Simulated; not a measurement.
## Ga2O3: the effect of functional

The system is Ga2O3.

```
Ga O
1.0
     2.58793    1.46547    4.36517
    -2.35919    1.54186    4.21337
     0.18053   -3.38036    4.40910
Ga O
4 6
Direct
  0.32497 0.37031 0.35198
  0.14725 0.14440 0.13974
  0.64084 0.65814 0.63337
  0.84656 0.85934 0.85638
  0.55723 0.95958 0.24782
  0.24925 0.55421 0.94763
  0.95847 0.24755 0.54997
  0.44957 0.04090 0.75391
  0.74629 0.43623 0.08054
  0.07956 0.72935 0.43867
```

The cell isn't the ideal one: all atoms moved at random, sigma 0.05 Å a component, cell strained at random, sigma 0.1.

Alike in all runs:

- Program: an electronic-structure code
- Task: band structure
- Potentials or basis: built-in PAW
- k mesh: 7 × 7 × 6
- Occupations: fermi-dirac, width 0.05 eV
- Spin: no spin polarisation

| functional | cutoff | gap on the mesh (eV) | pressure (GPa) | largest force (eV/Å) |
| --- | --- | --- | --- | --- |
| LDA | 420 eV (not typed: the program's choice for these potentials) | ? | ? | ? |
| PBEsol | 420 eV (not typed: the program's choice for these potentials) | 1.38 | -7.4 | 4.79 |
| r2SCAN | 500 eV (not typed: the program's choice for these potentials) | 2.04 | -9.3 | 4.85 |

Question: What does the run with functional LDA give?

Answer: gap on the mesh 1.37 eV; pressure -13.5 GPa; largest force 4.53 eV/Å.

Caveats: the PAW data sets come from PBE, with cores solved anew for the run's functional, which leaves a small shift of forces and pressure; forces of over 1 eV/Å show positions far from the minimum, so gaps and moduli don't describe the material at rest.

Wall time of the runs with 10 atoms in the input: PBEsol band structure, 52 s; LDA band structure, 58 s; r2SCAN band structure, 80 s. They ran on 4 threads of Arm Neoverse V1. Launch command: `dft run input.yaml --threads 4 --pin off --max-ram 11264MiB --backend cpu --events-out ev --progress --plain --runs-dir out`. The times give a sense of scale, and aren't a controlled comparison. The hosts were shared, so the times are rough. The program was a development build.
